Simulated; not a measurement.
## Straining AlCu

Method: DFT PBE, scalar-relativistic, plane waves, PAW. (420 eV cutoff, 10×6×6 k-mesh, Gaussian smearing of 0.10 eV, no spin polarisation)

The relaxed crystal:

```
Al Cu
1.0
     4.10351    0.00000    0.00000
    -2.05132    6.04326    0.00000
    -2.04356   -2.10326    5.68749
Al Cu
5 5
Direct
  0.00000 0.50000 0.50000
  0.30527 0.46078 0.14963
  0.69473 0.53922 0.85037
  0.61650 0.99476 0.23831
  0.38350 0.00524 0.76169
  0.00000 0.00000 0.00000
  0.98276 0.24098 0.72478
  0.01724 0.75902 0.27522
  0.66290 0.77195 0.55386
  0.33710 0.22805 0.44614
```

Deformation: shear that moves c along a by the strain times its height over the a-b plane, the cell held and the atoms relaxed, all within the symmetry that the strain leaves. Energies are extrapolated to zero smearing. On this cell's mesh the reference holds a stress of up to 0.24 GPa.

| strain (%) | ΔE (meV/atom) | a (Å) | b (Å) | c (Å) |
| --- | --- | --- | --- | --- |
| -3.0 | 2.5 | 4.104 | 6.382 | 6.456 |
| -1.5 | 0.5 | 4.104 | 6.382 | 6.427 |
| +0.0 | 0.0 | 4.104 | 6.382 | 6.399 |
| +1.5 | 0.9 | 4.104 | 6.382 | 6.372 |
| +3.0 | 3.3 | 4.104 | 6.382 | 6.347 |

(1) What stiffness (1/V) d²E/dε² at zero strain does a cubic fit over all points give?

Answers

(1) A cubic fit gives (1/V) d²E/dε² = 74 GPa at zero strain (the shear constant for this plane and direction).

Cost: 5 runs of about 16 core-minutes in all, on Arm Neoverse V2 (shared hosts).